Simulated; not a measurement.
# CdS: how well frozen cores do, part 1 of 2

The same cell of CdS is computed with all-electron LAPW, frozen-core PAW and datasets made for this crystal, to set the results side by side.

Program: an electronic-structure code. Level of theory: DFT PBE, scalar-relativistic. These are calculated values, not measurements.

**The experiment to reproduce.**

From “Isotope dependence of band-gap energy”, 2008, arxiv:0807.2152, for a bulk crystal of CdS: band gap 2.5809 ± 0.0002 eV.

The results are compared with them further down.

### 1 The structure to begin with

It takes space group P6_3mc (No. 186, hexagonal). The conventional cell has a = 4.135 Å, b = 4.135 Å, c = 6.749 Å, α = 90.00°, β = 90.00°, γ = 120.00°. Around Cd (site symmetry 3m) lie 4 S at 2.51 to 2.60 Å. S (site symmetry 3m) is surrounded by 4 Cd at 2.51 to 2.60 Å.

Coordinates:

```xyz
4
Lattice="4.1348 0.0000 0.0000 -2.0674 3.5808 0.0000 0.0000 0.0000 6.7490" Properties=species:S:1:pos:R:3 pbc="T T T"
Cd    0.0000    2.3872    0.0000
Cd    2.0674    1.1936    3.3745
S     0.0000    2.3872    2.5984
S     2.0674    1.1936    5.9729
```

The structure is an experimental refinement, used without relaxation.

Atoms are numbered in the order of the input: Cd1, Cd2, S3, S4.

### 2 All-electron LAPW

File input.yaml:

```yaml
crystal:
  lattice:
    - [4.1347992034, 0.0, 0.0]
    - [-2.0673996017, 3.5808411497, 0.0]
    - [0.0, 0.0, 6.749]
  atoms:
    - { symbol: Cd, position: [0.3333333333, 0.6666666667, 0.0] }
    - { symbol: Cd, position: [0.6666666667, 0.3333333333, 0.5] }
    - { symbol: S, position: [0.3333333333, 0.6666666667, 0.385] }
    - { symbol: S, position: [0.6666666667, 0.3333333333, 0.885] }
kpoints:
  mp_grid: { grid: [7, 7, 4] }
  band_path:
    path:
      - [0.0, 0.0, 0.0]
      - [0.5, 0.0, 0.0]
      - [0.3333333333, 0.3333333333, 0.0]
      - [0.0, 0.0, 0.0]
      - [0.0, 0.0, 0.5]
      - [0.5, 0.0, 0.5]
      - [0.3333333333, 0.3333333333, 0.5]
      - [0.0, 0.0, 0.5]
      - [0.5, 0.0, 0.5]
    npoints: 8
scf:
  occupations: { method: fermi_dirac, width: 0.01 }
hamiltonian:
  xc: pbe
  pseudopotentials: { kind: all_electron, lapw: { basis_error: 0.001 } }
output:
  forces: true
  stress: true
  eigenvalues: true
  fatbands: true
  populations: true
  dos: { projected: true, de: 0.2, e_range: [-14, 8] }
```

The run is started by

```bash
$ dft run input.yaml --threads 1 --pin off --max-ram 3072MiB --backend cpu --events-out ev --progress --plain --runs-dir out
```

Output:

```text
Cd: projections on atomic orbitals take those of the free atom 1s2 2s2 2p6 3s2 3p6 3d10 4s2 4p6 4d10 5s2, of charge +0.00 (hamiltonian.pseudopotentials.projection_atoms)
S: projections on atomic orbitals take those of the free atom 1s2 2s2 2p6 3s2 3p4, of charge +0.00 (hamiltonian.pseudopotentials.projection_atoms)
LAPW: plane waves up to 8.100 Å⁻¹, error target 1.0e-3 eV per atom; small_component_spin mean_spin; S in spheres of 1.089 Å, 14 of its electrons in bands, Dirac shells []; Cd in spheres of 1.421 Å, 20 of its electrons in bands, Dirac shells []
Engine: dft
Pseudopotentials: kind: all_electron
Pseudopotential: Cd, LAPW, valence charge 20, Koelling and Harmon's equation, gaussian nucleus
Pseudopotential: S, LAPW, valence charge 14, Koelling and Harmon's equation, gaussian nucleus
Functional definition: PBE
  parameter kappa = 0.804
  parameter beta = 0.06672455060314922
  exchange = pbe_x(kappa = kappa, mu = beta*pi^2/3)
  correlation = pbe_c(beta = beta)
Crystal: 4 atoms, lattice volume = 99.926 Å³
Basis set: ecut = 249.95751960239664 eV, 917 PW (Γ), exchange–correlation at level 2
Bands: 41, of which v1, the nominal top of the filled ones, is band 34 counted from 1 (33 counted from 0)
Symmetry: 12 space group operations
Space group: P63mc (ITA 186), of the structure as read, at distance tolerance 4.6e-5 Å
k-points: 24 of 196 (time reversal used)
Non-local potential: Cd, projectors of the file, none
Non-local potential: S, projectors of the file, none
Initial density: superposition of atomic densities (chi_scale 0.1, normalization cell, long waves kept (reshape's long-wave potential 0.00 eV rms))
Initial wavefunctions: plane waves of lowest kinetic energy (no species holds an atomic orbital)
Functional: x = pbe(κ = 0.804, μ = 0.2195149727645171), c = pbe(β = 0.06672455060314922)
iter 1 solved again at ethr=4.34e-3 eV; its pass at ethr=1.00e-1 eV (dr2=2.95e0 eV) is discarded
SCF iter   1: F=—  HF=-326199.905019 eV  |F-HF|=—  |Δ(HF+E_count)|=         —  Δρ=3.81e-2  dr2=2.95e0  ethr=4.34e-3  ⟨swp⟩=2.0  Hψ=6714  notcnv=0
preconditioner: auto → Resta (q_TF=auto, 2.559 Å⁻¹)  ε∞=4.7  [insulator: Δε(μ)=1.786 eV  Ē_g=11.597 eV  σ=0.010 eV  W_gap=1.00  n_scr=34 (ndim 8)  ℏωp=22.3 eV  f_vac=0.139  D(μ)=0.00/eV (n_scr^D=0)  ε∞_Penn≈4.7]
SCF iter   2: F=—  HF=-326198.903779 eV  |F-HF|=—  |Δ(HF+E_count)|=    1.00e0  Δρ=1.57e-2  dr2=4.65e-1  ethr=4.34e-3  ⟨swp⟩=3.0  Hψ=2951  notcnv=0
SCF iter   3: F=—  HF=-326198.820318 eV  |F-HF|=—  |Δ(HF+E_count)|=   8.35e-2  Δρ=8.04e-3  dr2=1.16e-1  ethr=6.84e-4  ⟨swp⟩=2.0  Hψ=2876  notcnv=0
iter 4 solved again at ethr=1.21e-5 eV; its pass at ethr=1.71e-4 eV (dr2=8.22e-3 eV) is discarded
SCF iter   4: F=—  HF=-326198.812095 eV  |F-HF|=—  |Δ(HF+E_count)|=         —  Δρ=2.51e-3  dr2=8.19e-3  ethr=1.21e-5  ⟨swp⟩=2.0  Hψ=5069  notcnv=0
the basis was enlarged: its passes take 3.0 MiB over the memory plan, 1 of 1 planned eigensolver slots
SCF iter   5: F=—  HF=-326198.811703 eV  |F-HF|=—  |Δ(HF+E_count)|=   3.92e-4  Δρ=7.88e-4  dr2=6.66e-4  ethr=1.20e-5  ⟨swp⟩=2.2  Hψ=2900  notcnv=0
SCF iter   6: F=—  HF=-326198.813005 eV  |F-HF|=—  |Δ(HF+E_count)|=   1.30e-3  Δρ=2.65e-4  dr2=1.10e-4  ethr=9.80e-7  ⟨swp⟩=3.0  Hψ=3059  notcnv=0
SCF iter   7: F=—  HF=-326198.813329 eV  |F-HF|=—  |Δ(HF+E_count)|=   3.24e-4  Δρ=6.08e-5  dr2=7.36e-6  ethr=1.62e-7  ⟨swp⟩=3.0  Hψ=3169  notcnv=0
SCF iter   8: F=—  HF=-326198.813354 eV  |F-HF|=—  |Δ(HF+E_count)|=   2.47e-5  Δρ=2.00e-5  dr2=7.84e-7  ethr=1.08e-8  ⟨swp⟩=3.0  Hψ=3055  notcnv=0
SCF iter   9: F=-326198.813355 eV  HF=-326198.813355 eV  |F-HF|=3.79e-8  |Δ(HF+E_count)|=   1.02e-6  Δρ=3.87e-6  dr2=2.01e-8  ethr=1.15e-9  ⟨swp⟩=3.0  Hψ=3002  notcnv=0
SCF 1 converged in 9 iterations: F = -326198.813355 eV  dr2 = 2.01e-8
NSCF: frozen V_eff on 65 k-points
SCF converged after 9 iterations
Free energy (F): -326198.813355 eV
Harris-Foulkes:  -326198.813355 eV  (|F-HF|=3.79e-8)
Internal energy: -326198.813355 eV  (E = F + TS)
E sigma→0 (E₀):  -326198.813355 eV
Fermi energy:    8.253382 eV
--- Per-component energies (eV) ---
  E_band       = -3460.577784
  E_kinetic    = 340778.368204
  E_xc         = -9816.554791
  E_electrostatic = -657160.626767  (all electrons and nuclei)
  E_smearing   = -0.000000  (= −TS)
  E_closure    = 0.000000  (closes the sum)
  E_atoms      = -326186.558096  (free atoms, spherical and without spin; not in F)
  Σ components = -326198.813355   (vs F -326198.813355, Δ=0.00e0)
  Basis errors (estimates in eV, not in F): energy 4.4e-4 per atom: plane waves 4.1e-4 (2.4e-4 summed), levels above the bands 3.1e-271, relativity 5.5e-8, radial functions 3.7e-5, core shells 2.6e-7; eigenvalues (radial functions only) 8.9e-7; not estimated: angular momenta, meshes, grids; target (lapw.basis_error) 1.0e-3; muffin-tin radii S 1.089 Å, Cd 1.421 Å
--- Forces (eV/Å), atoms counted from 1 ---
  atom   1  Cd    -0.00000000    -0.00000000     0.26125178
  atom   2  Cd     0.00000000     0.00000000     0.26125178
  atom   3  S     -0.00000000    -0.00000000    -0.26127812
  atom   4  S      0.00000000     0.00000000    -0.26127812
  max |Σ_I F_I| component: 5.27e-5 eV/Å
--- Stress (GPa, compression-positive) ---
        3.310870      -0.000000      -0.000000
       -0.000000       3.310870       0.000000
       -0.000000       0.000000       1.059936
  P = ⅓ Tr σ = 2.5606 GPa (25.606 kbar)
--- Band table (eV; the first three rows and the last of 24) ---
  k-point 0: bands = ["-196.8059", "-196.8059", "-141.5826", "-141.5826", "-141.5826", "-141.5826", "-141.5746", "-141.5746", "-93.6495", "-93.6495", "-54.7225", "-54.7219", "-54.7196", "-54.7196", "-54.7195", "-54.7195", "-4.6897", "-4.2774", "-0.0604", "-0.0604", "0.0088", "0.0088", "0.0106", "0.3810", "0.3810", "0.4713", "0.4713", "0.8196", "3.4261", "6.9414", "6.9414", "7.5969", "7.6367", "7.6367", "8.8630", "10.3634", "14.1167", "14.1167", "14.3790", "15.1563", "15.1563"]
  k-point 1: bands = ["-196.8059", "-196.8059", "-141.5826", "-141.5826", "-141.5826", "-141.5826", "-141.5746", "-141.5746", "-93.6495", "-93.6495", "-54.7224", "-54.7220", "-54.7196", "-54.7196", "-54.7195", "-54.7195", "-4.6280", "-4.3355", "-0.0531", "-0.0531", "-0.0043", "-0.0043", "0.0562", "0.3967", "0.3967", "0.4606", "0.4606", "0.5722", "4.0077", "6.6338", "7.0380", "7.0380", "7.5293", "7.5293", "9.7273", "10.4471", "13.8806", "14.1795", "14.1795", "14.6693", "14.8849"]
  k-point 2: bands = ["-196.8059", "-196.8059", "-141.5826", "-141.5826", "-141.5826", "-141.5826", "-141.5746", "-141.5746", "-93.6495", "-93.6495", "-54.7222", "-54.7222", "-54.7195", "-54.7195", "-54.7195", "-54.7195", "-4.4800", "-4.4800", "-0.0315", "-0.0315", "-0.0315", "-0.0315", "0.2321", "0.2321", "0.4311", "0.4311", "0.4311", "0.4311", "5.2493", "5.2493", "7.2783", "7.2783", "7.2783", "7.2783", "10.4588", "10.4588", "13.7495", "13.7495", "14.4407", "14.4407", "14.4407"]
  k-point 23: bands = ["-196.8059", "-196.8059", "-141.5826", "-141.5826", "-141.5826", "-141.5826", "-141.5746", "-141.5746", "-93.6495", "-93.6495", "-54.7222", "-54.7222", "-54.7199", "-54.7199", "-54.7198", "-54.7198", "-4.1686", "-4.1686", "0.1501", "0.1501", "0.1728", "0.1728", "0.3533", "0.3533", "0.4196", "0.4196", "0.9188", "0.9188", "3.6621", "3.6621", "5.3252", "5.3252", "6.5477", "6.5477", "11.9792", "11.9792", "13.6850", "13.6850", "14.2155", "14.2155", "16.3024"]
--- Löwdin populations: 4 sites ---
  site symbol       q [e]
     0     Cd     46.7187
     1     Cd     46.7187
     2      S     17.0947
     3      S     17.0947
  spilling = 0.002915 (of n_electrons = 128.000000)
```

Wall time 99 s (1 thread, shared host).

In short: pressure 2.56 GPa; gap 1.23 eV, direct at Γ; largest force 0.261 eV/Å.

Levels at the path's labelled points, in eV from the valence-band top:

| point | band 31 | band 32 | band 33 | band 34 | band 35 | band 36 | band 37 |
| --- | --- | --- | --- | --- | --- | --- | --- |
| Γ | -0.70 | -0.04 | 0.00 | 0.00 | 1.23 | 2.73 | 6.48 |
| M | -2.54 | -1.85 | -1.21 | -0.83 | 3.72 | 3.87 | 5.12 |
| K | -3.08 | -1.76 | -1.76 | -1.74 | 4.81 | 5.10 | 5.10 |
| Γ | -0.70 | -0.04 | 0.00 | 0.00 | 1.23 | 2.73 | 6.48 |
| A | -0.36 | -0.36 | -0.36 | -0.36 | 2.82 | 2.82 | 6.11 |
| L | -1.37 | -1.37 | -1.27 | -1.27 | 3.52 | 3.52 | 5.30 |
| H | -2.46 | -2.46 | -1.06 | -1.06 | 4.40 | 4.40 | 6.19 |
| A | -0.36 | -0.36 | -0.36 | -0.36 | 2.82 | 2.82 | 6.11 |
| L | -1.37 | -1.37 | -1.27 | -1.27 | 3.52 | 3.52 | 5.30 |

States per cell, counted by energy window (eV from the valence-band top, on a grid of 0.20 eV):

| from | to | total | Cd 4d | S 3p | Cd 5s |
| --- | --- | --- | --- | --- | --- |
| -10 | -9 | 0.00 | 0.00 | 0.00 | 0.00 |
| -9 | -8 | 0.00 | 0.00 | 0.00 | 0.00 |
| -8 | -7 | 16.88 | 16.17 | 0.62 | 0.05 |
| -7 | -6 | 3.12 | 2.80 | 0.05 | 0.05 |
| -6 | -5 | 0.00 | 0.00 | 0.00 | 0.00 |
| -5 | -4 | 0.10 | 0.00 | 0.06 | 0.03 |
| -4 | -3 | 2.99 | 0.14 | 1.91 | 0.81 |
| -3 | -2 | 1.72 | 0.10 | 1.36 | 0.15 |
| -2 | -1 | 4.28 | 0.23 | 3.78 | 0.07 |
| -1 | 0 | 2.91 | 0.19 | 2.62 | 0.01 |
| 0 | 1 | 0.01 | 0.00 | 0.01 | 0.00 |
| 1 | 2 | 0.01 | 0.00 | 0.00 | 0.01 |
| 2 | 3 | 0.19 | 0.00 | 0.04 | 0.11 |
| 3 | 4 | 1.65 | 0.00 | 0.35 | 0.80 |
| 4 | 5 | 2.14 | 0.00 | 0.47 | 0.87 |
| 5 | 6 | 2.92 | 0.01 | 0.26 | 0.30 |

### 3 Frozen-core PAW

input.yaml: that of step 2 with these lines changed.

```diff
@@ -28,3 +28,3 @@
   xc: pbe
-  pseudopotentials: { kind: all_electron, lapw: { basis_error: 0.001 } }
+  pseudopotentials: { kind: paw }
 output:
@@ -33,4 +33,5 @@
   eigenvalues: true
-  fatbands: true
+  efg: { contact_densities: true }
   populations: true
+  bader: true
   dos: { projected: true, de: 0.2, e_range: [-14, 8] }
```

The run is started by

```bash
$ dft run input.yaml --threads 1 --pin off --max-ram 3072MiB --backend cpu --events-out ev --progress --plain --runs-dir out
```

Output:

```text
Cd: output.efg is read without spin–orbit coupling, which moves field gradients at and beside such atoms by some per cent and up to a factor of two; PAW files take it under magnetization.noncollinear and magnetization.spin_orbit
[... 1 set-up line as earlier in the session ...]
Pseudopotentials: kind: paw
Pseudopotential: Cd, paw, valence charge 20, recommended cutoff 420 eV (normal)
Pseudopotential: S, paw, valence charge 6, recommended cutoff 420 eV (normal)
[... 5 set-up lines as earlier in the session ...]
Crystal: 4 atoms, lattice volume = 99.926 Å³
Basis set: ecut = 420 eV, 1967 PW (Γ), exchange–correlation on 60×60×96 points (8 copies of the dense FFT grid, shifted against one another)
Bands: 32, of which v1, the nominal top of the filled ones, is band 26 counted from 1 (25 counted from 0)
[... 2 set-up lines as earlier in the session ...]
k-points: 24 of 196 (time reversal used)
Non-local potential: Cd, projectors of the file, l = 0: 3, l = 1: 2, l = 2: 2, l = 3: 1
Non-local potential: S, projectors of the file, l = 0: 2, l = 1: 2, l = 2: 2
PAW form: soft (Blöchl's): semilocal exchange-correlation on the pseudo side does not see the compensation charge
PAW one-centre angular grid: Cd, 590 points (default); XC on 64 Gauss nodes
PAW one-centre angular grid: S, 110 points (default); XC on 64 Gauss nodes
Initial density: superposition of atomic densities (neutral atoms: chi_scale 0, normalization atom), corrected by the library's trained network
Initial wavefunctions: pseudopotential atomic-orbital guess
[... 1 set-up line as earlier in the session ...]
SCF iter   1: F=—  HF=-18315.612282 eV  |F-HF|=—  |Δ(HF+E_count)|=         —  Δρ=6.10e-4  dr2=4.18e-4  ethr=1.77e-3  ⟨swp⟩=6.2  Hψ=3181  notcnv=0
preconditioner: auto → Resta (q_TF=auto, 2.447 Å⁻¹)  ε∞=4.7  [insulator: Δε(μ)=1.220 eV  Ē_g=11.651 eV  σ=0.010 eV  W_gap=1.00  n_scr=22 (ndim 8)  ℏωp=22.3 eV  f_vac=0.129  D(μ)=0.00/eV (n_scr^D=0)  ε∞_Penn≈4.7]
SCF iter   2: F=—  HF=-18315.613884 eV  |F-HF|=—  |Δ(HF+E_count)|=   1.60e-3  Δρ=3.05e-4  dr2=1.07e-4  ethr=8.03e-7  ⟨swp⟩=2.8  Hψ=1722  notcnv=0  defer=39
SCF iter   3: F=—  HF=-18315.613952 eV  |F-HF|=—  |Δ(HF+E_count)|=   6.82e-5  Δρ=1.12e-4  dr2=9.86e-6  ethr=2.05e-7  ⟨swp⟩=2.0  Hψ=1163  notcnv=0  defer=39
SCF iter   4: F=—  HF=-18315.613885 eV  |F-HF|=—  |Δ(HF+E_count)|=   6.69e-5  Δρ=4.25e-5  dr2=1.58e-6  ethr=1.90e-8  ⟨swp⟩=2.0  Hψ=1160  notcnv=0  defer=39
iter 5 did not close the SCF: its close was put off for the readings that it lacked (scf_convergence_deferred on its scf_iter line)
SCF iter   5: F=-18315.613889 eV  HF=-18315.613889 eV  |F-HF|=1.16e-7  |Δ(HF+E_count)|=   3.21e-6  Δρ=9.16e-6  dr2=9.57e-8  ethr=3.03e-9  ⟨swp⟩=2.0  Hψ=1160  notcnv=0  defer=39
SCF iter   6: F=-18315.613889 eV  HF=-18315.613889 eV  |F-HF|=4.42e-9  |Δ(HF+E_count)|=   1.35e-7  Δρ=3.09e-6  dr2=1.30e-8  ethr=1.84e-10  ⟨swp⟩=5.1  Hψ=3228  notcnv=0
SCF 1 converged in 6 iterations: F = -18315.613889 eV  dr2 = 1.30e-8
NSCF: frozen V_eff on 65 k-points
SCF converged after 6 iterations
Free energy (F): -18315.613889 eV
Harris-Foulkes:  -18315.613889 eV  (|F-HF|=4.42e-9)
Internal energy: -18315.613889 eV  (E = F + TS)
E sigma→0 (E₀):  -18315.613889 eV
Fermi energy:    7.421425 eV
--- Per-component energies (eV) ---
  E_band       = -1017.508048
  E_kinetic    = 1223.833710
  E_local      = -8056.988361  (includes V_loc(G=0)·N_el)
  E_nonlocal   = 124.338765
  E_hartree    = 3700.110777
  E_xc         = -547.850072
  E_vxc        = -618.307356  (∫ρ·V_xc dr)
  E_paw        = -9367.600375  (= ΣΔE_a)
  E_vpaw       = -1090.613056  (= ΣTr[D̂ρ^β])
  E_aug_tail   = 0.000031  (compensation charges beyond the density's cutoff)
  E_ewald      = -5391.458364
  E_smearing   = -0.000000  (= −TS)
  E_closure    = -0.000000  (closes the sum)
  Σ components = -18315.613889   (vs F -18315.613889, Δ=0.00e0)
--- Forces (eV/Å), atoms counted from 1 ---
  atom   1  Cd     0.00000000     0.00000000     0.26047266
  atom   2  Cd    -0.00000000    -0.00000000     0.26047266
  atom   3  S     -0.00000000     0.00000000    -0.26047648
  atom   4  S     -0.00000000    -0.00000000    -0.26047648
  max |Σ_I F_I| component: 7.64e-6 eV/Å
--- Stress (GPa, compression-positive) ---
        3.273424       0.000000      -0.000000
        0.000000       3.273424       0.000000
       -0.000000       0.000000       1.032809
  P = ⅓ Tr σ = 2.5266 GPa (25.266 kbar)
--- PAW observables at the nuclei: V_zz in 10²¹ V/m², potentials from the cell's mean, atoms counted from 1 ---
  atom   1  Cd V_zz =    +3.226192   η = 0.0000   by run symmetry: allowed
            electrostatic potential = -7704.069588 V   contact ρ = 1035901.753457 e/Å³
  atom   2  Cd V_zz =    +3.226192   η = 0.0000   by run symmetry: allowed
            electrostatic potential = -7704.069588 V   contact ρ = 1035901.753457 e/Å³
  atom   3  S  V_zz =    -0.704752   η = 0.0000   by run symmetry: allowed
            electrostatic potential = -1633.557753 V   contact ρ = 19766.426160 e/Å³
  atom   4  S  V_zz =    -0.704752   η = 0.0000   by run symmetry: allowed
            electrostatic potential = -1633.557753 V   contact ρ = 19766.426160 e/Å³
--- Band table (eV; the first three rows and the last of 24) ---
  k-point 0: bands = ["-94.4730", "-94.4729", "-55.5478", "-55.5473", "-55.5449", "-55.5449", "-55.5448", "-55.5448", "-5.5224", "-5.1101", "-0.8905", "-0.8905", "-0.8213", "-0.8213", "-0.8194", "-0.4484", "-0.4484", "-0.3581", "-0.3581", "-0.0099", "2.5931", "6.1091", "6.1091", "6.7652", "6.8048", "6.8048", "8.0310", "9.5307", "13.2806", "13.2806", "13.5428", "14.3205"]
  k-point 1: bands = ["-94.4730", "-94.4729", "-55.5477", "-55.5473", "-55.5449", "-55.5449", "-55.5448", "-55.5448", "-5.4606", "-5.1682", "-0.8832", "-0.8832", "-0.8343", "-0.8343", "-0.7738", "-0.4326", "-0.4326", "-0.3688", "-0.3688", "-0.2576", "3.1751", "5.8018", "6.2058", "6.2058", "6.6974", "6.6974", "8.8952", "9.6144", "13.0454", "13.3437", "13.3437", "13.8360"]
  k-point 2: bands = ["-94.4730", "-94.4730", "-55.5475", "-55.5475", "-55.5449", "-55.5449", "-55.5449", "-55.5449", "-5.3127", "-5.3127", "-0.8616", "-0.8616", "-0.8616", "-0.8616", "-0.5979", "-0.5979", "-0.3982", "-0.3982", "-0.3982", "-0.3982", "4.4171", "4.4171", "6.4463", "6.4463", "6.4463", "6.4463", "9.6263", "9.6263", "12.9157", "12.9157", "13.6052", "13.6052"]
  k-point 23: bands = ["-94.4729", "-94.4729", "-55.5475", "-55.5475", "-55.5453", "-55.5453", "-55.5451", "-55.5451", "-5.0014", "-5.0014", "-0.6798", "-0.6798", "-0.6571", "-0.6571", "-0.4762", "-0.4762", "-0.4098", "-0.4098", "0.0893", "0.0893", "2.8292", "2.8292", "4.4924", "4.4924", "5.7153", "5.7153", "11.1461", "11.1461", "12.8518", "12.8518", "13.3820", "13.3820"]
--- Löwdin populations: 4 sites ---
  site symbol       q [e]
     0     Cd     18.7258
     1     Cd     18.7258
     2      S      7.0818
     3      S      7.0818
  spilling = 0.007401 (of n_electrons = 52.000000)
--- Bader charges: 4 sites ---
  site symbol  charge [e]  shift [e]
     0     Cd      0.8582     0.0036
     1     Cd      0.8582     0.0036
     2      S     -0.8582     0.0036
     3      S     -0.8582     0.0036
  estimated error of the sums over rays = 3.2e-4 e
```

Wall time 51 s (1 thread, shared host).

Read from it: pressure 2.53 GPa; gap 1.23 eV, direct at Γ; largest force 0.260 eV/Å; Vzz Cd1 3.23 (η = 0.00), S3 -0.70 (η = 0.00) (10²¹ V/m²).

| atom | Bader charge (e) | basin volume (Å³) |
| --- | --- | --- |
| Cd1 | +0.86 | 21.11 |
| S3 | -0.86 | 28.86 |

(Continued in part 2 of 2.)
